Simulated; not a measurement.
Varying the input for Mn₃AlC

The reference input for the program (plane-wave DFT with PAW):

```yaml
crystal:
  lattice:
    - [3.96074753, 0.0, 0.0]
    - [0.0, 3.96074753, 0.0]
    - [0.0, 0.0, 3.96074753]
  atoms:
    - { symbol: Mn, position: [0.0, 0.5, 0.5], spin: 4.0 }
    - { symbol: Mn, position: [0.5, 0.5, 0.0], spin: 4.0 }
    - { symbol: Mn, position: [0.5, 0.0, 0.5], spin: 4.0 }
    - { symbol: Al, position: [0.0, 0.0, 0.0] }
    - { symbol: C, position: [0.5, 0.5, 0.5] }
basis:
  ecutwfc: 420
kpoints:
  mp_grid: { grid: [4, 4, 4] }
hamiltonian:
  xc: pbe
scf:
  occupations: { method: gaussian, width: 0.1 }
  lower_state_search: "off"
output:
  forces: true
  stress: true
  eigenvalues: true
  populations: true
magnetization:
  spin_polarized: true
```

Command:

```bash
dft run input.yaml --threads 1 --pin off --max-ram 1331MiB --backend cpu --events-out ev --progress --plain --runs-dir out
```

The run converges in 13 SCF iterations on 10 irreducible k-points: pressure -15.38 GPa, no gap, cell moment 6.00 μB.

Settings here are deliberately varied, not converged. Each trial's input is given as a difference from the reference's; energies are extrapolated to zero smearing where there is one, and pressure is positive in compression.

Trial 1 (volume scaled):

```diff
 crystal:
   lattice:
-    - [3.96074753, 0.0, 0.0]
-    - [0.0, 3.96074753, 0.0]
-    - [0.0, 0.0, 3.96074753]
+    - [4.1254371444, 0.0, 0.0]
+    - [0.0, 4.1254371444, 0.0]
+    - [0.0, 0.0, 4.1254371444]
   atoms:
-    - { symbol: Mn, position: [0.0, 0.5, 0.5], spin: 4.0 }
-    - { symbol: Mn, position: [0.5, 0.5, 0.0], spin: 4.0 }
-    - { symbol: Mn, position: [0.5, 0.0, 0.5], spin: 4.0 }
-    - { symbol: Al, position: [0.0, 0.0, 0.0] }
-    - { symbol: C, position: [0.5, 0.5, 0.5] }
+    - { symbol: Mn, position: [0.0, 0.5, 0.5], spin: 2.07 }
+    - { symbol: Mn, position: [0.5, 0.5, 0.0], spin: 2.07 }
+    - { symbol: Mn, position: [0.5, 0.0, 0.5], spin: 2.07 }
+    - { symbol: Al, position: [0.0, 0.0, 0.0], spin: -0.16 }
+    - { symbol: C, position: [0.5, 0.5, 0.5], spin: -0.2 }
```

The run converges in 17 SCF iterations on 10 irreducible k-points: energy 160 meV per atom above the reference, pressure -17.90 GPa, no gap, cell moment 8.70 μB.

Trial 2:

```diff
 crystal:
   atoms:
-    - { symbol: Mn, position: [0.0, 0.5, 0.5], spin: 4.0 }
-    - { symbol: Mn, position: [0.5, 0.5, 0.0], spin: 4.0 }
-    - { symbol: Mn, position: [0.5, 0.0, 0.5], spin: 4.0 }
-    - { symbol: Al, position: [0.0, 0.0, 0.0] }
-    - { symbol: C, position: [0.5, 0.5, 0.5] }
+    - { symbol: Mn, position: [0.0, 0.5, 0.5], spin: 2.07 }
+    - { symbol: Mn, position: [0.5, 0.5, 0.0], spin: 2.07 }
+    - { symbol: Mn, position: [0.5, 0.0, 0.5], spin: 2.07 }
+    - { symbol: Al, position: [0.0, 0.0, 0.0], spin: -0.16 }
+    - { symbol: C, position: [0.5, 0.5, 0.5], spin: -0.2 }
 output:
-  forces: true
+  forces: false
```

The run converges in 13 SCF iterations on 10 irreducible k-points: energy 0.02 meV per atom above the reference, pressure -15.38 GPa, no gap, cell moment 6.00 μB.

Trial 3:

```diff
 crystal:
   atoms:
-    - { symbol: Mn, position: [0.0, 0.5, 0.5], spin: 4.0 }
-    - { symbol: Mn, position: [0.5, 0.5, 0.0], spin: 4.0 }
-    - { symbol: Mn, position: [0.5, 0.0, 0.5], spin: 4.0 }
-    - { symbol: Al, position: [0.0, 0.0, 0.0] }
-    - { symbol: C, position: [0.5, 0.5, 0.5] }
+    - { symbol: Mn, position: [0.0, 0.5, 0.5], spin: 2.07 }
+    - { symbol: Mn, position: [0.5, 0.5, 0.0], spin: 2.07 }
+    - { symbol: Mn, position: [0.5, 0.0, 0.5], spin: 2.07 }
+    - { symbol: Al, position: [0.0, 0.0, 0.0], spin: -0.16 }
+    - { symbol: C, position: [0.5, 0.5, 0.5], spin: -0.2 }
-basis:
-  ecutwfc: 420
+basis: {}
 kpoints:
-  mp_grid: { grid: [4, 4, 4] }
+  mp_grid: { kspacing: 0.72 }
 scf:
+  mixing: { algorithm: anderson, beta: 0.073, ndim: 20, preconditioner: ldos }
+  max_iter: 30
+  convergence: { dr2_threshold: "1e-6 eV" }
```

The run converges in 23 SCF iterations on 4 irreducible k-points: energy 0.72 meV per atom above the reference, pressure -17.31 GPa, no gap, cell moment 5.45 μB. It warns that the SCF threshold is loose for the forces; that the state wasn't tested for a lower one; that the SCF threshold is loose for the stress.

Trial 4:

```diff
 crystal:
   atoms:
-    - { symbol: Mn, position: [0.0, 0.5, 0.5], spin: 4.0 }
-    - { symbol: Mn, position: [0.5, 0.5, 0.0], spin: 4.0 }
-    - { symbol: Mn, position: [0.5, 0.0, 0.5], spin: 4.0 }
-    - { symbol: Al, position: [0.0, 0.0, 0.0] }
-    - { symbol: C, position: [0.5, 0.5, 0.5] }
+    - { symbol: Mn, position: [0.0, 0.5, 0.5], spin: 2.07 }
+    - { symbol: Mn, position: [0.5, 0.5, 0.0], spin: 2.07 }
+    - { symbol: Mn, position: [0.5, 0.0, 0.5], spin: 2.07 }
+    - { symbol: Al, position: [0.0, 0.0, 0.0], spin: -0.16 }
+    - { symbol: C, position: [0.5, 0.5, 0.5], spin: -0.2 }
 basis:
-  ecutwfc: 420
+  ecutwfc: 170
+  ecutrho_ratio: 10
+  xc_grid: 3
 kpoints:
-  mp_grid: { grid: [4, 4, 4] }
+  mp_grid: { grid: [2, 2, 2], shift: [0.09, 0.91, 0.36] }
 scf:
+  convergence: { dr2_threshold: "1e-2 eV" }
```

The run converges in 11 SCF iterations on 6 irreducible k-points: energy 15.90 eV per atom above the reference, pressure 11.83 GPa (unreliable at so low a cutoff), no gap, cell moment 9.01 μB. It warns that the cutoff lies under the recommended one, 420 eV for these potentials; that the SCF threshold is loose for the forces; that not every printed level is settled; that the SCF threshold is loose for the stress; that the mesh lowers the symmetry.

Trial 5 (volume scaled):

```diff
 crystal:
   lattice:
-    - [3.96074753, 0.0, 0.0]
-    - [0.0, 3.96074753, 0.0]
-    - [0.0, 0.0, 3.96074753]
+    - [4.0256893598, 0.0, 0.0]
+    - [0.0, 4.0256893598, 0.0]
+    - [0.0, 0.0, 4.0256893598]
   atoms:
-    - { symbol: Mn, position: [0.0, 0.5, 0.5], spin: 4.0 }
-    - { symbol: Mn, position: [0.5, 0.5, 0.0], spin: 4.0 }
-    - { symbol: Mn, position: [0.5, 0.0, 0.5], spin: 4.0 }
-    - { symbol: Al, position: [0.0, 0.0, 0.0] }
-    - { symbol: C, position: [0.5, 0.5, 0.5] }
+    - { symbol: Mn, position: [0.0, 0.5, 0.5], spin: 2.07 }
+    - { symbol: Mn, position: [0.5, 0.5, 0.0], spin: 2.07 }
+    - { symbol: Mn, position: [0.5, 0.0, 0.5], spin: 2.07 }
+    - { symbol: Al, position: [0.0, 0.0, 0.0], spin: -0.16 }
+    - { symbol: C, position: [0.5, 0.5, 0.5], spin: -0.2 }
 basis:
-  ecutwfc: 420
+  ecutwfc: "16 Ry"
 kpoints:
-  mp_grid: { grid: [4, 4, 4] }
+  mp_grid: { grid: [2, 2, 2] }
+md:
+  timestep: 0.5
+  n_steps: 3
+  ensemble: nvt_langevin
+  temperature: 100
+  initial_velocities: maxwell_boltzmann
+  seed: 57
```

The trajectory runs its 3 steps, with temperatures 80, 86, 85, 89 K; at its end: pressure -7.96 GPa (unreliable at so low a cutoff), largest force 0.100 eV/Å (unreliable too), no gap, cell moment 5.38 μB. It warns that the cutoff lies under the recommended one, 420 eV for these potentials; that the SCF threshold is loose for the stress.

Trial 6:

```diff
 crystal:
   atoms:
-    - { symbol: Mn, position: [0.0, 0.5, 0.5], spin: 4.0 }
-    - { symbol: Mn, position: [0.5, 0.5, 0.0], spin: 4.0 }
-    - { symbol: Mn, position: [0.5, 0.0, 0.5], spin: 4.0 }
-    - { symbol: Al, position: [0.0, 0.0, 0.0] }
-    - { symbol: C, position: [0.5, 0.5, 0.5] }
+    - { symbol: Mn, position: [0.0, 0.5, 0.5], spin: 2.07 }
+    - { symbol: Mn, position: [0.5, 0.5, 0.0], spin: 2.07 }
+    - { symbol: Mn, position: [0.5, 0.0, 0.5], spin: 2.07 }
+    - { symbol: Al, position: [0.0, 0.0, 0.0], spin: -0.16 }
+    - { symbol: C, position: [0.5, 0.5, 0.5], spin: -0.2 }
 basis:
-  ecutwfc: 420
+  ecutwfc: 160
+  ecutrho_ratio: 3
+  xc_grid: 2
 kpoints:
-  mp_grid: { grid: [4, 4, 4] }
+  mp_grid: { grid: [1, 1, 1] }
 scf:
-  occupations: { method: gaussian, width: 0.1 }
+  occupations: { method: tetrahedron }
```

The run converges in 18 SCF iterations on 1 irreducible k-point: energy 33.70 eV per atom above the reference, pressure 80.13 GPa (unreliable at so low a cutoff), no gap, cell moment 10.00 μB. It warns that the cutoff lies under the recommended one, 420 eV for these potentials; that the tetrahedra were set aside for another filling of the bands.

Trial 7:

```diff
 crystal:
   atoms:
-    - { symbol: Mn, position: [0.0, 0.5, 0.5], spin: 4.0 }
-    - { symbol: Mn, position: [0.5, 0.5, 0.0], spin: 4.0 }
-    - { symbol: Mn, position: [0.5, 0.0, 0.5], spin: 4.0 }
-    - { symbol: Al, position: [0.0, 0.0, 0.0] }
-    - { symbol: C, position: [0.5, 0.5, 0.5] }
+    - { symbol: Mn, position: [0.0, 0.5, 0.5], spin: 2.07 }
+    - { symbol: Mn, position: [0.5, 0.5, 0.0], spin: 2.07 }
+    - { symbol: Mn, position: [0.5, 0.0, 0.5], spin: 2.07 }
+    - { symbol: Al, position: [0.0, 0.0, 0.0], spin: -0.16 }
+    - { symbol: C, position: [0.5, 0.5, 0.5], spin: -0.2 }
 scf:
-  occupations: { method: gaussian, width: 0.1 }
+  occupations: { method: fermi_dirac }
 output:
-  forces: true
+  forces: false
```

The run converges in 14 SCF iterations on 10 irreducible k-points: energy 0.35 meV per atom below the reference, pressure -15.29 GPa, no gap, cell moment 5.97 μB.

Trial 8:

```diff
 crystal:
   atoms:
-    - { symbol: Mn, position: [0.0, 0.5, 0.5], spin: 4.0 }
-    - { symbol: Mn, position: [0.5, 0.5, 0.0], spin: 4.0 }
-    - { symbol: Mn, position: [0.5, 0.0, 0.5], spin: 4.0 }
-    - { symbol: Al, position: [0.0, 0.0, 0.0] }
-    - { symbol: C, position: [0.5, 0.5, 0.5] }
+    - { symbol: Mn, position: [0.0, 0.5, 0.5], spin: 2.07 }
+    - { symbol: Mn, position: [0.5, 0.5, 0.0], spin: 2.07 }
+    - { symbol: Mn, position: [0.5, 0.0, 0.5], spin: 2.07 }
+    - { symbol: Al, position: [0.0, 0.0, 0.0], spin: -0.16 }
+    - { symbol: C, position: [0.5, 0.5, 0.5], spin: -0.2 }
 basis:
+  ecutrho_ratio: 10
```

The run converges in 13 SCF iterations on 10 irreducible k-points: the reference's energy to 0.01 meV per atom, pressure -15.38 GPa, no gap, cell moment 6.00 μB.

Trial 9:

```diff
 crystal:
   atoms:
-    - { symbol: Mn, position: [0.0, 0.5, 0.5], spin: 4.0 }
-    - { symbol: Mn, position: [0.5, 0.5, 0.0], spin: 4.0 }
-    - { symbol: Mn, position: [0.5, 0.0, 0.5], spin: 4.0 }
-    - { symbol: Al, position: [0.0, 0.0, 0.0] }
-    - { symbol: C, position: [0.5, 0.5, 0.5] }
+    - { symbol: Mn, position: [0.0, 0.5, 0.5], spin: 2.07 }
+    - { symbol: Mn, position: [0.5, 0.5, 0.0], spin: 2.07 }
+    - { symbol: Mn, position: [0.5, 0.0, 0.5], spin: 2.07 }
+    - { symbol: Al, position: [0.0, 0.0, 0.0], spin: -0.16 }
+    - { symbol: C, position: [0.5, 0.5, 0.5], spin: -0.2 }
 basis:
-  ecutwfc: 420
+  ecutwfc: "12 Ha"
 kpoints:
-  mp_grid: { grid: [4, 4, 4] }
+  mp_grid: { grid: [2, 2, 2] }
 hamiltonian:
-  xc: pbe
+  xc: pw92
 scf:
-  occupations: { method: gaussian, width: 0.1 }
+  occupations: { method: fermi_dirac, width: "0.01 Ry" }
+  convergence: { dr2_threshold: "1e-13 eV" }
```

The run converges in 26 SCF iterations on 4 irreducible k-points: pressure -28.82 GPa, no gap, cell moment 5.10 μB. It warns that the cutoff lies under the recommended one, 420 eV for these potentials.

Trial 10:

```diff
 crystal:
   atoms:
-    - { symbol: Mn, position: [0.0, 0.5, 0.5], spin: 4.0 }
-    - { symbol: Mn, position: [0.5, 0.5, 0.0], spin: 4.0 }
-    - { symbol: Mn, position: [0.5, 0.0, 0.5], spin: 4.0 }
+    - { symbol: Mn, position: [0.0, 0.5, 0.5] }
+    - { symbol: Mn, position: [0.5, 0.5, 0.0] }
+    - { symbol: Mn, position: [0.5, 0.0, 0.5] }
 basis:
-  ecutwfc: 420
+  ecutwfc: 470
 kpoints:
-  mp_grid: { grid: [4, 4, 4] }
+  mp_grid: { kspacing: 0.67 }
 scf:
-  lower_state_search: "off"
 output:
-  populations: true
 magnetization:
+  initial_magnetization: 6.0
```

The run converges in 22 SCF iterations on 4 irreducible k-points: energy 0.37 meV per atom below the reference, pressure -17.31 GPa, no gap, cell moment 5.45 μB. It warns that an atom started with the most moment that its open shells hold, not with the one typed.

Trial 11:

```diff
 crystal:
   atoms:
-    - { symbol: Mn, position: [0.0, 0.5, 0.5], spin: 4.0 }
-    - { symbol: Mn, position: [0.5, 0.5, 0.0], spin: 4.0 }
-    - { symbol: Mn, position: [0.5, 0.0, 0.5], spin: 4.0 }
-    - { symbol: Al, position: [0.0, 0.0, 0.0] }
-    - { symbol: C, position: [0.5, 0.5, 0.5] }
+    - { symbol: Mn, position: [0.0, 0.5, 0.5], spin: 2.07 }
+    - { symbol: Mn, position: [0.5, 0.5, 0.0], spin: 2.07 }
+    - { symbol: Mn, position: [0.5, 0.0, 0.5], spin: 2.07 }
+    - { symbol: Al, position: [0.0, 0.0, 0.0], spin: -0.16 }
+    - { symbol: C, position: [0.5, 0.5, 0.5], spin: -0.2 }
 scf:
-  occupations: { method: gaussian, width: 0.1 }
+  occupations: { method: tetrahedron, width: 0.05 }
+  max_iter: 54
```

The run converges in 12 SCF iterations on 10 irreducible k-points: energy 1.62 meV per atom below the reference, pressure -15.21 GPa, no gap, cell moment 6.04 μB. It warns that the printed bands weren't solved further after the SCF; that the smearing width isn't read; that the state wasn't tested for a lower one; that forces and stress under tetrahedra may miss the energy's slope.

Timing: 12 timed runs behind this (inputs of 5 atoms) took 2 to 14 s of wall time each (median 9 s), on one thread (processor not recorded). For example: PBE single point (10 runs), 2 to 12 s each; PBE dynamics run, 14 s. This isn't a like-for-like benchmark. The program was a development build.
